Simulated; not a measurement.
Strain response of HfOs

Computed with an electronic-structure code, DFT r2SCAN, scalar-relativistic, plane waves, PAW. Settings: 500 eV cutoff, 16×16×16 k-mesh, Gaussian smearing of 0.10 eV, no spin polarisation.

Reference structure (relaxed):

```
CELL_PARAMETERS angstrom
3.24441 0.00000 0.00000
0.00000 3.24441 0.00000
0.00000 0.00000 3.24441
ATOMIC_POSITIONS crystal
Hf 0.00000 0.00000 0.00000
Os 0.50000 0.50000 0.50000
```

Deformation: biaxial strain in the a-b plane, with the length and tilt of c and the atoms relaxed, all within the symmetry that the strain leaves. Energies are extrapolated to zero smearing.

Spin–orbit coupling is left out, which can shift energies with elements as heavy as these.

```tsv
strain (%)	ΔE (meV/atom)	a (Å)	b (Å)	c (Å)
-4.5	113.4	3.098	3.098	3.360
-3.0	50.1	3.147	3.147	3.310
-1.5	12.4	3.196	3.196	3.275
+0.0	0.0	3.244	3.244	3.244
+1.5	11.6	3.293	3.293	3.218
+3.0	45.6	3.342	3.342	3.194
+4.5	99.9	3.390	3.390	3.171
```

What stiffness (1/V) d²E/dε² at zero strain does a cubic fit over all points give?

A cubic fit gives (1/V) d²E/dε² = 987 GPa at zero strain (twice the biaxial modulus).

How does the free axis c answer a small strain?

Between the innermost points its strain is -0.59 times the applied one.

Cost: 7 runs of about 23 core-minutes in all, on Arm Neoverse V1 (shared hosts).